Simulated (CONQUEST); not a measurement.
## ZnS under changes of volume

One of the cells (19.727 Å³/atom); the others are scaled copies at fixed shape and fractional positions:

```
Zn S
1.0
     3.82121    0.00000    0.00000
     0.00000    3.82121    0.00000
     0.00000    0.00000    5.40400
Zn S
2 2
Cartesian
  0.0000 1.9106 1.3510
  1.9106 0.0000 4.0530
  0.0000 0.0000 0.0000
  1.9106 1.9106 2.7020
```

| Item | Value |
| --- | --- |
| Program | CONQUEST 1.3 |
| Functional | PBE |
| Potentials or basis | PseudoDojo NC PBE, SZ, grid of 36 × 36 × 60 points |
| k mesh | 7 × 7 × 5 |
| Occupations | fermi-dirac, width 0.05 eV |
| Spin | no spin polarisation |

```csv
volume (Å³/atom),energy over the lowest point (meV/atom),pressure (GPa),gap on the mesh (eV)
18.543,203.34,20.3,1.96
18.938,156.01,18.1,1.81
19.332,114.26,15.8,1.67
19.727,78.14,13.7,1.53
20.121,?,?,?
20.516,21.48,9.6,1.27
20.910,0.00,8.0,1.15
```

Task: What does the run at 20.121 Å³/atom give?

Result: Energy over the lowest point 47.22 meV/atom; pressure 11.5 GPa; gap on the mesh 1.40 eV.

Worked out: A Birch-Murnaghan fit of order 3 (a polynomial in V^(-2/3)) to the other rows has no minimum within the range. It gives 47.38 meV/atom at 20.121 Å³/atom, against the run's 47.22, and -dE/dV = 11.5 GPa, against 11.5. A straight line through the other rows of the gap, of slope -6.74 eV per unit of ln V, gives 1.40 eV, against the run's 1.40.

Energies are extrapolated to zero smearing.

Caveats: the atomic basis is small; an odd mesh through Γ misses points on the zone boundary, where band edges often lie; the basis of atomic orbitals isn't converged, which shifts pressures, moduli and gaps; the run breaks the cell's symmetry a little (some runs).

Time and hardware: 7 timed runs behind this (PBE equation of state) needed 9.2 to 15 s of wall time each (median 14 s), on one thread of Intel Xeon Platinum 8488C (Sapphire Rapids). Launch command: `Conquest`. The hosts were shared, so the times are rough.
